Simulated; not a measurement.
Runs of the program on TiPd. It takes space group Pm-3m (No. 221, cubic). Conventional cell: a = 3.180 Å, b = 3.180 Å, c = 3.180 Å, α = 90.00°, β = 90.00°, γ = 90.00°. Around Pd (site symmetry m-3m) lie 8 Ti at 2.75 Å. Ti (site symmetry m-3m) is surrounded by 8 Pd at 2.75 Å.

```csv
task,level,potentials or basis,spin,k mesh,cutoff (eV),smearing,basis error allowed,mesh quality,gap on the mesh (eV),pressure (GPa)
phonons,LDA,"all-electron LAPW, scalar-relativistic",off,6 × 6 × 6,268,fermi-dirac 0.05 eV,0.001 eV/atom,coarse,none,-
single point,PBE,"all-electron LAPW, scalar-relativistic",off,8 × 8 × 8,253,gaussian 0.014 eV,0.001 eV/atom,not flagged,none,-0.4
band structure,LDA,"all-electron LAPW, relativistic spinors","SOC, no magnetisation",6 × 6 × 6,255,fermi-dirac 0.05 eV,0.001 eV/atom,coarse,-,-11.9
single point,PBE,"all-electron LAPW, scalar-relativistic",off,4 × 4 × 4,224,fermi-dirac 0.03 eV,0.003 eV/atom,coarse,none,(a)
single point,PBE,"all-electron LAPW, scalar-relativistic",off,8 × 8 × 8,253,gaussian 0.024 eV,0.001 eV/atom,not flagged,none,-0.4
```

Alike in all rows: cell as given.

Task: Estimate the missing entries.

Result: (a) -0.8.

Caveats: some runs use coarse meshes; the k mesh is thin for a metal, which can move the energy by tens of meV per atom (some runs); a metal's response needs a denser mesh (some runs).

A k mesh can miss the band edges, and rows without SOC leave out spin-orbit coupling on Pd.

A gap of «none» marks a metal or a gap under the smearing width.

The runs don't all hold the same shells in valence.

Wall-clock times: PBE single point (3 runs, 2 atoms), 2.2 to 8.8 s each; LDA phonon run, 26 s; LDA band structure with spin-orbit coupling (2 atoms), 73 s. They ran on one thread of Arm Neoverse V2. Launch command: `dft run input.yaml --threads 1 --pin off --max-ram 3072MiB --backend cpu --events-out ev --progress --plain --runs-dir out`. Each time covers all that its run computed. The hosts were shared with other jobs. The program was a development build.
